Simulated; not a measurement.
# BeTe: how the settings move a single-point run

How sensitive is a single-point run of BeTe to its settings? A reference run comes first, then two runs with altered input.

Method: reference: DFT, PBE, plane-wave PAW, default files, scalar-relativistic.

**Experimental background.**

The cubic cell edge of zincblende BeTe is given as 5.627 Å, an experimental value quoted from earlier work [1], and as 5.626 Å in reference works [2, 3], one of which places it at room temperature [3]. Either serves to check a calculated lattice constant, though not at the level of the last digit. A compiled Be–Te bond length of 2.41 Å [4] is an old value, about 0.03 Å shorter than the cell edge implies, and the cell edge is the better reference.

Two experimental values of the absolute gap, 2.7 and 2.8 eV, are quoted from earlier work [1]. The gap is identified as indirect, with the conduction band minimum at X, on the strength of a band-structure calculation [1]. A calculation without spin-orbit coupling places the valence band maximum too low, and so overestimates this gap by roughly 0.3 eV relative to one that includes it.

Angle-resolved photoemission on a 100 nm film grown by molecular beam epitaxy on GaAs(100), with a Te-rich (2×1) surface, gives two energies relative to the valence band maximum. A peak near −1 eV is assigned, with the help of calculated spectra, to the split-off band close to Γ [1]; it approximates the spin-orbit splitting there. A non-dispersive peak at −5.5 eV is attributed to a high density of states near X in the lower valence bands [1], and is better compared with a density of states than with a single band energy.

Sources

[1] "The band structure of BeTe - a combined experimental and theoretical study" (1997, arXiv:cond-mat/9712266)
[2] a printed reference work, on cubic zinc sulfide structure type and related compounds
[3] a printed reference work, on general properties of tetrahedral semiconductors
[4] a printed reference work, on covalent radii and interatomic distances in crystals

The runs below aren't set against these values.

**1. The structure to begin with**

The structure is cubic, space group F-43m (No. 216). The conventional cell has a = 5.663 Å, b = 5.663 Å, c = 5.663 Å, α = 90.00°, β = 90.00°, γ = 90.00°. Be (site symmetry -43m) is surrounded by 4 Te at 2.45 Å. Around Te (site symmetry -43m) lie 4 Be at 2.45 Å.

Structure file:

```cif
data_structure
_symmetry_space_group_name_H-M 'F-43m'
_symmetry_Int_Tables_number 216
_cell_length_a 5.6629
_cell_length_b 5.6629
_cell_length_c 5.6629
_cell_angle_alpha 90.000
_cell_angle_beta 90.000
_cell_angle_gamma 90.000
_cell_volume 181.60
loop_
_atom_site_label
_atom_site_type_symbol
_atom_site_symmetry_multiplicity
_atom_site_Wyckoff_symbol
_atom_site_fract_x
_atom_site_fract_y
_atom_site_fract_z
_atom_site_occupancy
Be1 Be 4 a 0.00000 0.00000 0.00000 1
Te1 Te 4 d 0.25000 0.25000 0.75000 1
```

**2. Baseline**

File input.yaml:

```yaml
crystal:
  lattice:
    - [0.0, 2.8314587876, 2.8314587876]
    - [2.8314587876, 0.0, 2.8314587876]
    - [2.8314587876, 2.8314587876, 0.0]
  atoms:
    - { symbol: Be, position: [0.0, 0.0, 0.0] }
    - { symbol: Te, position: [0.25, 0.25, 0.25] }
kpoints:
  mp_grid: { grid: [9, 9, 9] }
scf:
  occupations: { method: fermi_dirac, width: 0.02 }
hamiltonian:
  xc: pbe
  pseudopotentials: { kind: paw }
output:
  forces: true
  stress: true
  populations: true
  efg: { quadrupole_moments_barn: { Be: 0.05288 }, contact_densities: true }
```

Command:

```bash
$ dft run input.yaml --threads 1 --pin off --max-ram 2560MiB --backend cpu --events-out ev --progress --plain --runs-dir out
```

The main lines of its log:

```text
[...]
Basis set: ecut = 420 eV, 893 PW (Γ), exchange–correlation on 54×54×54 points (8 copies of the dense FFT grid, shifted against one another)
[...]
k-points: 35 of 729 (time reversal used)
[...]
SCF iter   1: F=—  HF=-7073.445362 eV  |F-HF|=—  |Δ(HF+E_count)|=         —  Δρ=5.71e-4  dr2=2.08e-4  ethr=1.77e-3  ⟨swp⟩=7.3  Hψ=3015  notcnv=0
preconditioner: auto → none  [insulator: Δε(μ)=2.060 eV  Ē_g=10.213 eV  σ=0.020 eV  W_gap=1.00  n_scr=14 (ndim 8)  ℏωp=15.6 eV  f_vac=0.010  D(μ)=0.00/eV (n_scr^D=0)  ε∞_Penn≈3.3]
SCF iter   2: F=—  HF=-7073.445204 eV  |F-HF|=—  |Δ(HF+E_count)|=   1.58e-4  Δρ=4.21e-4  dr2=1.34e-4  ethr=1.16e-6  ⟨swp⟩=2.4  Hψ=1198  notcnv=0
[...]
SCF iter   6: F=—  HF=-7073.445209 eV  |F-HF|=—  |Δ(HF+E_count)|=   1.83e-6  Δρ=3.11e-5  dr2=8.73e-7  ethr=3.15e-8  ⟨swp⟩=2.0  Hψ=590  notcnv=0
SCF iter   7: F=-7073.445209 eV  HF=-7073.445209 eV  |F-HF|=6.43e-8  |Δ(HF+E_count)|=   3.13e-7  Δρ=9.10e-6  dr2=7.33e-8  ethr=5.56e-10  ⟨swp⟩=3.4  Hψ=1927  notcnv=0
[...]
SCF converged after 7 iterations
Free energy (F): -7073.445209 eV
[...]
E sigma→0 (E₀):  -7073.445209 eV
Fermi energy:    8.212686 eV
[...]
  P = ⅓ Tr σ = 0.0274 GPa (0.274 kbar)
[...]
```

Wall time 3.6 s (1 thread of Arm Neoverse V2, shared host); peak memory 0.36 GiB.

**3. Changed: lower_state_search light**

Changes to input.yaml since step 2:

```diff
@@ -12,2 +12,3 @@
   occupations: { method: fermi_dirac, width: 0.02 }
+  lower_state_search: light
 hamiltonian:
```

Command:

```bash
$ dft run input.yaml --threads 1 --pin off --max-ram 2560MiB --backend cpu --events-out ev --progress --plain --runs-dir out
```

The program printed:

```text
Warning: RAYON_NUM_THREADS=1 ignored (pool sized by the plan → 1); use --threads N
Te: output.efg is read without spin–orbit coupling, which moves field gradients at and beside such atoms by some per cent and up to a factor of two; PAW files take it under magnetization.noncollinear and magnetization.spin_orbit
Engine: dft, aarch64-unknown-linux-gnu
Pseudopotentials: kind: paw
Pseudopotential: Be, paw, valence charge 2, recommended cutoff 420 eV (normal), Be.paw
Pseudopotential: Te, paw, valence charge 16, recommended cutoff 420 eV (normal), Te.paw
Functional definition: PBE
  parameter kappa = 0.804
  parameter beta = 0.06672455060314922
  exchange = pbe_x(kappa = kappa, mu = beta*pi^2/3)
  correlation = pbe_c(beta = beta)
Crystal: 2 atoms, lattice volume = 45.401 Å³
Basis set: ecut = 420 eV, 893 PW (Γ), exchange–correlation on 54×54×54 points (8 copies of the dense FFT grid, shifted against one another)
Bands: 13, of which v1, the nominal top of the filled ones, is band 9 counted from 1 (8 counted from 0)
Symmetry: 24 space group operations
Space group: F-43m (ITA 216), of the structure as read, at distance tolerance 3.6e-5 Å
k-points: 35 of 729 (time reversal used)
Non-local potential: Be, projectors of the file, l = 0: 2, l = 1: 2, l = 2: 1
Non-local potential: Te, projectors of the file, l = 0: 2, l = 1: 2, l = 2: 2, l = 3: 2
PAW form: soft (Blöchl's): semilocal exchange-correlation on the pseudo side does not see the compensation charge
PAW one-centre angular grid: Be, 110 points (default); XC on 64 Gauss nodes
PAW one-centre angular grid: Te, 590 points (default); XC on 64 Gauss nodes
Initial density: superposition of atomic densities (neutral atoms: chi_scale 0, normalization atom), corrected by the library's trained network
Initial wavefunctions: pseudopotential atomic-orbital guess
Functional: x = pbe(κ = 0.804, μ = 0.2195149727645171), c = pbe(β = 0.06672455060314922)
SCF iter   1: F=—  HF=-7073.445362 eV  |F-HF|=—  |Δ(HF+E_count)|=         —  Δρ=5.71e-4  dr2=2.08e-4  ethr=1.77e-3  ⟨swp⟩=7.3  Hψ=3015  notcnv=0
preconditioner: auto → none  [insulator: Δε(μ)=2.060 eV  Ē_g=10.213 eV  σ=0.020 eV  W_gap=1.00  n_scr=14 (ndim 8)  ℏωp=15.6 eV  f_vac=0.010  D(μ)=0.00/eV (n_scr^D=0)  ε∞_Penn≈3.3]
SCF iter   2: F=—  HF=-7073.445204 eV  |F-HF|=—  |Δ(HF+E_count)|=   1.58e-4  Δρ=4.21e-4  dr2=1.34e-4  ethr=1.16e-6  ⟨swp⟩=2.4  Hψ=1198  notcnv=0
SCF iter   3: F=—  HF=-7073.445167 eV  |F-HF|=—  |Δ(HF+E_count)|=   3.70e-5  Δρ=2.20e-4  dr2=2.31e-5  ethr=7.46e-7  ⟨swp⟩=2.1  Hψ=583  notcnv=0
SCF iter   4: F=—  HF=-7073.445214 eV  |F-HF|=—  |Δ(HF+E_count)|=   4.67e-5  Δρ=1.25e-4  dr2=1.37e-5  ethr=1.28e-7  ⟨swp⟩=2.0  Hψ=770  notcnv=0
SCF iter   5: F=—  HF=-7073.445211 eV  |F-HF|=—  |Δ(HF+E_count)|=   2.43e-6  Δρ=7.97e-5  dr2=5.68e-6  ethr=7.64e-8  ⟨swp⟩=1.0  Hψ=455  notcnv=0
SCF iter   6: F=—  HF=-7073.445209 eV  |F-HF|=—  |Δ(HF+E_count)|=   1.83e-6  Δρ=3.11e-5  dr2=8.73e-7  ethr=3.15e-8  ⟨swp⟩=2.0  Hψ=590  notcnv=0
SCF iter   7: F=-7073.445209 eV  HF=-7073.445209 eV  |F-HF|=6.43e-8  |Δ(HF+E_count)|=   3.13e-7  Δρ=9.10e-6  dr2=7.33e-8  ethr=5.56e-10  ⟨swp⟩=3.4  Hψ=1927  notcnv=0
SCF 1 converged in 7 iterations: F = -7073.445209 eV  dr2 = 7.33e-8
SCF converged after 7 iterations
Free energy (F): -7073.445209 eV
Harris-Foulkes:  -7073.445209 eV  (|F-HF|=6.43e-8)
Internal energy: -7073.445209 eV  (E = F + TS)
E sigma→0 (E₀):  -7073.445209 eV
Fermi energy:    8.212686 eV
--- Per-component energies (eV) ---
  E_band       = -271.146315
  E_kinetic    = 199.413283
  E_local      = -1383.203999  (includes V_loc(G=0)·N_el)
  E_nonlocal   = -305.157715
  E_hartree    = 862.292666
  E_xc         = -143.194576
  E_vxc        = -123.910047  (∫ρ·V_xc dr)
  E_paw        = -4722.753468  (= ΣΔE_a)
  E_vpaw       = -382.862304  (= ΣTr[D̂ρ^β])
  E_aug_tail   = -0.000187  (compensation charges beyond the density's cutoff)
  E_ewald      = -1580.841214
  E_smearing   = -0.000000  (= −TS)
  E_closure    = -0.000000  (closes the sum)
  Σ components = -7073.445209   (vs F -7073.445209, Δ=0.00e0)
--- Forces (eV/Å), atoms counted from 1 ---
  atom   1  Be     0.00000000    -0.00000000     0.00000000
  atom   2  Te     0.00000000    -0.00000000     0.00000000
  max |Σ_I F_I| component: 2.78e-16 eV/Å
--- Stress (GPa, compression-positive) ---
        0.027427       0.000000      -0.000000
       -0.000000       0.027427       0.000000
       -0.000000       0.000000       0.027427
  P = ⅓ Tr σ = 0.0274 GPa (0.274 kbar)
--- PAW observables at the nuclei: V_zz in 10²¹ V/m², potentials from the cell's mean, atoms counted from 1 ---
  atom   1  Be V_zz =    +0.000000   η = 0.0000   by run symmetry: forbidden   C_q = +0.0000 MHz
            electrostatic potential = -242.137962 V   contact ρ = 238.550549 e/Å³
  atom   2  Te V_zz =    -0.000000   η = 0.0000   by run symmetry: forbidden
            electrostatic potential = -8646.275983 V   contact ρ = 1468698.055273 e/Å³
--- Band table (eV; the first three rows and the last of 35) ---
  k-point 0: bands = ["-29.0072", "-29.0072", "-29.0072", "-28.9953", "-28.9953", "-4.9999", "7.1904", "7.1904", "7.1904", "10.8319", "10.8319", "10.8319", "10.8959"]
  k-point 1: bands = ["-29.0070", "-29.0069", "-29.0069", "-28.9953", "-28.9953", "-4.8858", "6.1145", "7.0056", "7.0056", "10.7352", "11.1058", "11.1058", "11.9941"]
  k-point 2: bands = ["-29.0065", "-29.0060", "-29.0060", "-28.9951", "-28.9951", "-4.5650", "4.3529", "6.6298", "6.6298", "10.5308", "11.6016", "11.6016", "13.7517"]
  k-point 34: bands = ["-29.0056", "-29.0042", "-29.0014", "-28.9960", "-28.9939", "-3.2388", "2.6448", "3.5986", "4.3168", "12.0242", "12.4062", "12.7716", "14.3250"]
--- Löwdin populations: 2 sites ---
  site symbol       q [e]
     0     Be      0.7027
     1     Te     16.9049
  spilling = 0.021803 (of n_electrons = 18.000000)
```

It took 3.6 s on 1 thread of Arm Neoverse V2, shared host; peak memory 0.35 GiB.

The changed input (search for lower states) leaves the energy the same to the digits printed.

**4. Variant: scf.algorithm density_mixing, mixing.algorithm msr1, mixing.beta 0.9, mixing.ndim 16**

Changes to input.yaml since step 2:

```diff
@@ -12,2 +12,4 @@
   occupations: { method: fermi_dirac, width: 0.02 }
+  algorithm: density_mixing
+  mixing: { algorithm: msr1, beta: 0.9, ndim: 16 }
 hamiltonian:
@@ -20 +22,5 @@
   efg: { quadrupole_moments_barn: { Be: 0.05288 }, contact_densities: true }
+  write_density: true
+  write_potential: true
+  elf: true
+  volumetric_format: npy
```

Command:

```bash
$ dft run input.yaml --threads 1 --pin off --max-ram 2560MiB --backend cpu --events-out ev --progress --plain --runs-dir out
```

The program printed:

```text
Warning: RAYON_NUM_THREADS=1 ignored (pool sized by the plan → 1); use --threads N
Te: output.efg is read without spin–orbit coupling, which moves field gradients at and beside such atoms by some per cent and up to a factor of two; PAW files take it under magnetization.noncollinear and magnetization.spin_orbit
[... 9 set-up lines as earlier in the session ...]
Crystal: 2 atoms, lattice volume = 45.401 Å³
Basis set: ecut = 420 eV, 893 PW (Γ), exchange–correlation on 54×54×54 points (8 copies of the dense FFT grid, shifted against one another)
Bands: 13, of which v1, the nominal top of the filled ones, is band 9 counted from 1 (8 counted from 0)
[... 2 set-up lines as earlier in the session ...]
k-points: 35 of 729 (time reversal used)
[... 8 set-up lines as earlier in the session ...]
SCF iter   1: F=—  HF=-7073.445362 eV  |F-HF|=—  |Δ(HF+E_count)|=         —  Δρ=5.71e-4  dr2=2.08e-4  ethr=1.77e-3  ⟨swp⟩=7.3  Hψ=3015  notcnv=0
preconditioner: auto → none  [insulator: Δε(μ)=2.060 eV  Ē_g=10.213 eV  σ=0.020 eV  W_gap=1.00  n_scr=14 (ndim 16)  ℏωp=15.6 eV  f_vac=0.010  D(μ)=0.00/eV (n_scr^D=0)  ε∞_Penn≈3.3]
SCF iter   2: F=—  HF=-7073.445396 eV  |F-HF|=—  |Δ(HF+E_count)|=   3.44e-5  Δρ=7.50e-4  dr2=5.28e-4  ethr=1.16e-6  ⟨swp⟩=2.1  Hψ=1193  notcnv=0
SCF iter   3: F=—  HF=-7073.445196 eV  |F-HF|=—  |Δ(HF+E_count)|=   2.00e-4  Δρ=1.83e-4  dr2=2.95e-5  ethr=1.16e-6  ⟨swp⟩=3.0  Hψ=770  notcnv=0
SCF iter   4: F=—  HF=-7073.445209 eV  |F-HF|=—  |Δ(HF+E_count)|=   1.30e-5  Δρ=1.26e-5  dr2=1.13e-7  ethr=1.64e-7  ⟨swp⟩=2.2  Hψ=635  notcnv=0
iter 5 did not close the SCF: its close was put off for the readings that it lacked (scf_convergence_deferred on its scf_iter line)
SCF iter   5: F=-7073.445209 eV  HF=-7073.445209 eV  |F-HF|=1.79e-9  |Δ(HF+E_count)|=   3.14e-8  Δρ=2.23e-6  dr2=2.38e-9  ethr=6.30e-10  ⟨swp⟩=2.0  Hψ=770  notcnv=0
SCF iter   6: F=-7073.445209 eV  HF=-7073.445209 eV  |F-HF|=7.09e-11  |Δ(HF+E_count)|=  4.26e-10  Δρ=2.98e-7  dr2=1.84e-11  ethr=1.32e-11  ⟨swp⟩=6.4  Hψ=2825  notcnv=0
SCF 1 converged in 6 iterations: F = -7073.445209 eV  dr2 = 1.84e-11
SCF converged after 6 iterations
Free energy (F): -7073.445209 eV
Harris-Foulkes:  -7073.445209 eV  (|F-HF|=7.09e-11)
Internal energy: -7073.445209 eV  (E = F + TS)
E sigma→0 (E₀):  -7073.445209 eV
Fermi energy:    8.212716 eV
--- Per-component energies (eV) ---
  E_band       = -271.141007
  E_kinetic    = 199.413421
  E_local      = -1383.198449  (includes V_loc(G=0)·N_el)
  E_nonlocal   = -305.157718
  E_hartree    = 862.286666
  E_xc         = -143.194415
  E_vxc        = -123.909869  (∫ρ·V_xc dr)
  E_paw        = -4722.753313  (= ΣΔE_a)
  E_vpaw       = -382.861636  (= ΣTr[D̂ρ^β])
  E_aug_tail   = -0.000187  (compensation charges beyond the density's cutoff)
  E_ewald      = -1580.841214
  E_smearing   = -0.000000  (= −TS)
  E_closure    = -0.000000  (closes the sum)
  Σ components = -7073.445209   (vs F -7073.445209, Δ=0.00e0)
--- Forces (eV/Å), atoms counted from 1 ---
  atom   1  Be     0.00000000     0.00000000     0.00000000
  atom   2  Te     0.00000000    -0.00000000     0.00000000
  max |Σ_I F_I| component: 2.58e-16 eV/Å
--- Stress (GPa, compression-positive) ---
        0.026731       0.000000      -0.000000
        0.000000       0.026731       0.000000
       -0.000000       0.000000       0.026731
  P = ⅓ Tr σ = 0.0267 GPa (0.267 kbar)
--- PAW observables at the nuclei: V_zz in 10²¹ V/m², potentials from the cell's mean, atoms counted from 1 ---
  atom   1  Be V_zz =    +0.000000   η = 0.0000   by run symmetry: forbidden   C_q = +0.0000 MHz
            electrostatic potential = -242.138572 V   contact ρ = 238.550657 e/Å³
  atom   2  Te V_zz =    +0.000000   η = 0.0000   by run symmetry: forbidden
            electrostatic potential = -8646.274813 V   contact ρ = 1468698.048127 e/Å³
--- Band table (eV; the first three rows and the last of 35) ---
  k-point 0: bands = ["-29.0067", "-29.0067", "-29.0067", "-28.9948", "-28.9948", "-4.9998", "7.1905", "7.1905", "7.1905", "10.8319", "10.8319", "10.8319", "10.8959"]
  k-point 1: bands = ["-29.0065", "-29.0064", "-29.0064", "-28.9948", "-28.9948", "-4.8857", "6.1146", "7.0057", "7.0057", "10.7352", "11.1057", "11.1057", "11.9941"]
  k-point 2: bands = ["-29.0060", "-29.0055", "-29.0055", "-28.9946", "-28.9946", "-4.5649", "4.3529", "6.6298", "6.6298", "10.5307", "11.6015", "11.6015", "13.7517"]
  k-point 34: bands = ["-29.0051", "-29.0038", "-29.0009", "-28.9955", "-28.9934", "-3.2386", "2.6447", "3.5987", "4.3169", "12.0242", "12.4061", "12.7716", "14.3250"]
--- Löwdin populations: 2 sites ---
  site symbol       q [e]
     0     Be      0.7027
     1     Te     16.9048
  spilling = 0.021805 (of n_electrons = 18.000000)
```

It took 3.6 s on 1 thread of Arm Neoverse V2, shared host; peak memory 0.36 GiB.

The changed solver and mixing doesn't alter the result here (within 0.5 meV/atom).

**5. All runs together**

| run | ending | energy change | pressure (GPa) | gap (eV) | force (eV/Å) | cycles | time |
| --- | --- | --- | --- | --- | --- | --- | --- |
| reference | converged | 0 | 0.0 | 2.06 | 0.00 | 7 | 3.6 s |
| 1: lower_state_search light | converged | 0.0 meV/atom | 0.0 | 2.06 | 0.00 | 7 | 3.6 s |
| 2: scf.algorithm density_mixing, mixing.algorithm msr1, mixing.beta 0.9, mixing.ndim 16 | converged | 0.0 meV/atom | 0.0 | 2.06 | 0.00 | 6 | 3.6 s |

Times don't compare one to one where runs were asked for different outputs or read a saved state (see the inputs); cycles may leave out searches for a lower state.

Residual by cycle in the longest SCF loop of each run; runs are numbered as in the table. The quantity is the density residual dr2, in eV.

| cycle | reference | run 1 | run 2 |
| --- | --- | --- | --- |
| 1 | 2.1e-4 | 2.1e-4 | 2.1e-4 |
| 2 | 1.3e-4 | 1.3e-4 | 5.3e-4 |
| 3 | 2.3e-5 | 2.3e-5 | 2.9e-5 |
| 4 | 1.4e-5 | 1.4e-5 | 1.1e-7 |
| 5 | 5.7e-6 | 5.7e-6 | 2.4e-9 |
| 6 | 8.7e-7 | 8.7e-7 | 1.8e-11 |
| 7 | 7.3e-8 | 7.3e-8 | - |

**Reading.** Of the converged runs whose energies compare with the reference's, none moves it noticeably. The gap of the reference lacks spin-orbit coupling, though the cell holds Te.

These are semilocal Kohn-Sham gaps, which aren't the measured quantity. Such gaps usually fall short of the measured ones; spin-orbit coupling, left out here, narrows gaps with Te, so the two errors partly cancel.
